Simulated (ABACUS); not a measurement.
Crystal: MnSe.

```
Se Mn
1.0
     0.00000    2.91000    2.91000
     2.91000    0.00000    2.91000
     2.91000    2.91000    0.00000
Se Mn
1 1
Direct
  0.75000 0.75000 0.75000
  0.00000 0.00000 0.00000
```

| Quantity | Value |
| --- | --- |
| Program | ABACUS 3.10.1 |
| Task | relaxation of cell and atoms |
| Functional | r2SCAN |
| Potentials or basis | SG15 ONCV 1.2 PBE |
| Cutoff | 1524 eV |
| Density cutoff | 6095 eV |
| Basis | plane waves |
| k mesh | 5 × 5 × 5 |
| Occupations | fermi-dirac, width 0.05 eV |
| Spin | collinear spin, ferromagnetic start |
| Starting moments | [0.0, 4.0] μB |

At the start: pressure 4.1 GPa; volume 24.64 Å³/atom.

**Question.** How do energy, volume and symmetry change on relaxing?

**Answer.** Over 3 steps the energy falls by 20.6 meV/atom and the volume is 26.32 Å³/atom (+6.8 %); space group F-43m (No. 216, to 0.05 Å); moment 5.00 μB per cell.

Step by step:
```tsv
step	energy change (eV)	largest force (eV/Å)	pressure (GPa)	volume (Å³)
1	0.0000	0.0000	4.14	49.28
2	-0.0342	0.0000	-1.44	54.14
3	-0.0411	0.0000	0.01	52.65
```

Final structure:
```
Se Mn
1.0
     0.00000    2.97470    2.97470
     2.97470    0.00000    2.97470
     2.97470    2.97470    0.00000
Se Mn
1 1
Direct
  0.75000 0.75000 0.75000
  0.00000 0.00000 0.00000
```

Caveat: the potentials were made for another functional, which shifts forces and pressure; a cell with one magnetic atom can't hold antiferromagnetic order, which such compounds often take.

The r2SCAN cell relaxation behind this (2 atoms in its input) took 4.3 min (wall time) on 4 MPI ranks of Intel Xeon Platinum 8488C (Sapphire Rapids). The command was `OMP_NUM_THREADS=1 mpirun -np 4 abacus > log`. The host was shared with other jobs.
